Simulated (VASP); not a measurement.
Input of a VASP 6.6.1 run:

The input INCAR:

```
PREC = Accurate
ENCUT = 520
EDIFF = 1E-6
ISMEAR = 0
SIGMA = 0.02
LREAL = False
LASPH = True
NELM = 100
ALGO = Fast
ISIF = 2
LWAVE = False
LCHARG = False
GGA = PE
NBANDS = 26
```

KPOINTS

```
regular mesh
0
Gamma
  9 9 6
```

Contents of POSCAR:

```
CdTe
1.0
    4.8313412731      0.0000000000      0.0000000000
   -2.4156706365      4.1840642768      0.0000000000
    0.0000000000      0.0000000000      7.1997052065
Cd Te
2 2
Direct
    0.3333333333      0.6666666667     -0.0081135903
    0.6666666667      0.3333333333      0.4918864097
    0.3333333333      0.6666666667      0.3781135903
    0.6666666667      0.3333333333      0.8781135903
```

Potentials or basis: VASP PAW PBE potentials, release 64 (Cd, Te).

Run with:

```sh
$ cat potpaw_PBE.64/Cd/POTCAR potpaw_PBE.64/Te/POTCAR > POTCAR
$ mpirun -np 1 vasp_std > vasp.out
```

What does it give for the band gap on the k mesh?

0.57 eV, direct.

Predict the largest force.

0.259 eV/Å.

Predict the pressure.

0.2 GPa.

Stress tensor (GPa, compression positive):
```
-1.39  0.00  0.00
 0.00 -1.39  0.00
 0.00  0.00  3.34
```

Caveat: spin-orbit coupling is left out, which moves the levels of the heavy elements; an odd mesh through Γ misses points on the zone boundary, where band edges often lie.

Cost: the PBE single point behind this (4 atoms in its input) took 1.9 min on one MPI rank of Intel Xeon Platinum 8259CL (Skylake/Cascade Lake). The host was shared with other jobs.
